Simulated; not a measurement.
Runs of the program on MnAs. Symmetry: P6_3/mmc, No. 194, hexagonal system. The conventional cell has a = 3.710 Å, b = 3.710 Å, c = 5.691 Å, α = 90.00°, β = 90.00°, γ = 120.00°. As (site symmetry -6m2) has 6 Mn at 2.57 Å as nearest neighbours. Mn (site symmetry -3m) has 6 As at 2.57 Å and 2 Mn at 2.85 Å as nearest neighbours.

```csv
task,level,spin,U,cell,k mesh,hubbard projectors,double counting,gap on the mesh (eV),pressure (GPa),moment (μB),relaxed volume (Å³/atom)
single point,PBEsol,"collinear, ferromagnetic start",-,as given,8 × 8 × 5,-,-,none,-8.7,6.23,-
relaxation of cell and atoms,PBEsol+U,"collinear, ferromagnetic start",Mn d U = 5 eV,relaxed,8 × 8 × 5,ortho-atomic (the default),fll (the default),none,0.0,8.07,19.16
single point,PBEsol,"non-collinear, random start",-,as given,6 × 6 × 4,-,-,none,-8.8,6.21,-
relaxation of cell and atoms,PBEsol+U,"collinear, ferromagnetic start",Mn d U = 6 eV,relaxed,8 × 8 × 5,ortho-atomic (the default),fll (the default),none,0.0,8.10,19.58
relaxation of cell and atoms,PBEsol,"collinear, ferromagnetic start",-,relaxed,8 × 8 × 5,-,-,none,0.0,4.84,(a)
relaxation of cell and atoms,PBEsol+U,"collinear, ferromagnetic start",Mn d U = 1 eV,relaxed,8 × 8 × 5,ortho-atomic (the default),fll (the default),none,0.0,6.47,16.05
single point,PBEsol,off,-,as given,8 × 8 × 5,-,-,none,-24.3,-,-
relaxation of cell and atoms,PBEsol+U,"collinear, ferromagnetic start",Mn d U = 8 eV,relaxed,8 × 8 × 5,ortho-atomic (the default),fll (the default),none,0.0,(b),20.40
relaxation of cell and atoms,PBEsol+U,"collinear, ferromagnetic start",Mn d U = 2 eV,relaxed,8 × 8 × 5,ortho-atomic (the default),fll (the default),none,0.0,(c),17.32
relaxation of cell and atoms,PBEsol+U,"collinear, ferromagnetic start",Mn d U = 4 eV,relaxed,8 × 8 × 5,ortho-atomic (the default),fll (the default),none,0.0,8.05,18.72
single point,PBEsol,"collinear, random start",-,as given,8 × 8 × 5,-,-,none,-8.7,6.23,-
```

Alike in all rows: potentials or basis built-in PAW; cutoff (eV) 420; smearing fermi-dirac 0.05 eV.

Question: Estimate the missing entries.

Answer: (a) 14.73; (b) 8.18; (c) 7.49.

Caveats: the PAW data sets come from PBE, with cores solved anew for the run's functional, which leaves a small shift of forces and pressure; the plane-wave basis is chosen anew once the cell has moved, so the energies of steps on either side of that aren't comparable (some runs); the magnetic or orbital state may not be the lowest (some runs); the U is typed as a test and isn't derived for this compound (some runs); the volume moved by over 15 % (some runs); the starting moments weren't kept (some runs).

A k mesh can miss the band edges, and the runs leave out spin-orbit coupling on As.

A gap of «none» marks a metal or a gap under the smearing width.

Wall-clock times with 4 atoms in the input: PBEsol single point (4 runs), 1.8 s to 2.6 min each; PBEsol cell relaxation, 39 s; PBEsol+U cell relaxation (6 runs), 39 to 59 s each. They ran on 2 threads of Arm Neoverse V2. Launch command: `dft run input.yaml --threads 2 --pin off --max-ram 5632MiB --backend cpu --events-out ev --progress --plain --runs-dir out`. Each time covers all that its run computed. The hosts were shared, so the times are rough. The program was a development build.
